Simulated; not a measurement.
CuCl, DFT, PBE, all-electron LAPW, scalar-relativistic, run on 1 thread of Arm Neoverse N1 on a shared host.

The cell is COD entry 9013925, as deposited and not checked against the literature; nothing was relaxed. The listed cell was then made from it by scaling, straining or moving an atom.

Command: `dft run input.yaml --threads 1 --pin off --max-ram 3072MiB --backend cpu --events-out ev --progress --plain --runs-dir out`

```yaml
crystal:
  lattice:
    - [0.0, 2.7101, 2.655898]
    - [2.7101, 0.0, 2.655898]
    - [2.7101, 2.7101, 0.0]
  atoms:
    - { symbol: Cu, position: [0.0, 0.0, 0.0] }
    - { symbol: Cl, position: [0.75, 0.75, 0.75] }
kpoints:
  mp_grid: { grid: [11, 11, 11] }
  band_path:
    path:
      - [0.0, 0.0, 0.0]
      - [0.0, 0.5, 0.5]
      - [0.25, 0.75, 0.5]
      - [0.0, 0.5, 0.0]
      - [0.0, 0.0, 0.0]
      - [0.5, 0.5, 0.0]
      - [0.3801541025, 0.6198458975, 0.0]
      - [-0.3801541025, 0.3801541025, 0.0]
      - [0.0, 0.0, 0.0]
    npoints: 5
scf:
  occupations: { method: fermi_dirac, width: 0.03 }
hamiltonian:
  xc: pbe
  pseudopotentials: { kind: all_electron, lapw: { basis_error: 0.00025 } }
output:
  forces: true
  stress: true
  eigenvalues: true
```

How large is the problem that the program sets up?

126 irreducible k-points, 535 plane waves at Γ, 21 bands.

Estimate the wall time and the peak memory.

110 s of wall time for 8 SCF iterations, with a peak of 0.51 GiB. Times on shared machines scatter by tens of per cent.
